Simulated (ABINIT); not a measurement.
Crystal: HfTe2.

```
CELL_PARAMETERS angstrom
3.99240 0.00000 0.00000
-1.99620 3.45752 0.00000
0.00000 0.00000 7.03236
ATOMIC_POSITIONS crystal
Hf 0.00000 0.00000 0.00000
Te 0.66667 0.33333 0.75270
Te 0.33333 0.66667 0.24730
```

The cell is a database's computed one.

Base run:

```yaml
Program: ABINIT 10.8.3 (patched build)
Functional: PBE
Potentials_or_basis: JTH PAW PBE v2.0
Cutoff: 517 eV
k_mesh: 8 × 8 × 4
Occupations: fermi-dirac, width 0.05 eV
Spin: no spin polarisation
```

Its results: band gap on the k mesh none (metal or under the smearing width); pressure 0.6 GPa; largest force 0.206 eV/Å.

After a change of settings the same cell gave: band gap on the k mesh none (metal or under the smearing width); pressure 1.8 GPa; largest force 0.157 eV/Å. Which change was it?
A. functional from PBE to PBEsol; k mesh from 8 × 8 × 4 to 3 × 3 × 2
B. functional from PBE to BLYP
C. k mesh from 8 × 8 × 4 to 10 × 10 × 5
D. functional from PBE to HCTH407

D.

Caveats: spin-orbit coupling is left out, which moves the levels of the heavy elements; this functional lacks dispersion, which binds the layers, so the pressure and a relaxed spacing across them are unreliable (some runs); the PAW data sets were made with another functional, which shifts forces and pressure a little (some runs).

Wall-clock times with 3 atoms in the input: PBEsol single point, 22 s; PBE single point, 86 s; PBE band structure, 1.9 min; PBEsol band structure, 2.1 min; BLYP band structure, 2.2 min; HCTH407 band structure, 2.2 min. They ran on one thread of Arm Neoverse V1. Launch command: `abinit run.abi > log 2>&1`. Each time covers all that its run computed. The hosts were shared with other jobs, which can slow a run.
